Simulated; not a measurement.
Crystal: TaCuN2.

```
Ta Cu N
1.0
     1.56800    0.90529    5.81267
    -1.56800    0.90529    5.81267
     0.00000   -1.81057    5.81267
Ta Cu N
1 1 2
Direct
  0.50000 0.50000 0.50000
  0.00000 0.00000 0.00000
  0.88100 0.88100 0.88100
  0.11900 0.11900 0.11900
```

Base run:

* Program: an electronic-structure code
* Functional: LDA
* Potentials or basis: all-electron LAPW, scalar-relativistic
* Cutoff: 415 eV (chosen from the basis error)
* Basis error allowed: 0.002 eV/atom
* k mesh: 10 × 10 × 10
* Occupations: fermi-dirac, width 0.05 eV
* Spin: no spin polarisation

Its results: band gap on the k mesh 0.92 eV, indirect (least direct gap 1.37 eV); pressure 12.3 GPa; largest force 6.284 eV/Å.

**Question.** The run is repeated on the same cell with these changes: functional from LDA to r2SCAN. What comes out?

**Answer.** Band gap on the k mesh 1.32 eV, indirect (least direct gap 1.67 eV); pressure 20.7 GPa; largest force 6.693 eV/Å.

r2SCAN gives the wider gap, since meta-GGAs in the generalised Kohn-Sham scheme recover part of the derivative discontinuity.

Caveats: spin-orbit coupling is left out, which moves the levels of the heavy elements; forces of over 1 eV/Å show positions far from the minimum, so gaps and moduli don't describe the material at rest.

A k mesh can miss the band edges.

Wall time of the runs with 4 atoms in the input: LDA band structure, 44 s; r2SCAN band structure, 45 s. They ran on 2 threads of Intel Xeon 6975P-C (Granite Rapids). The times give a sense of scale, and aren't a controlled comparison. The hosts were shared, and the program was a development build.
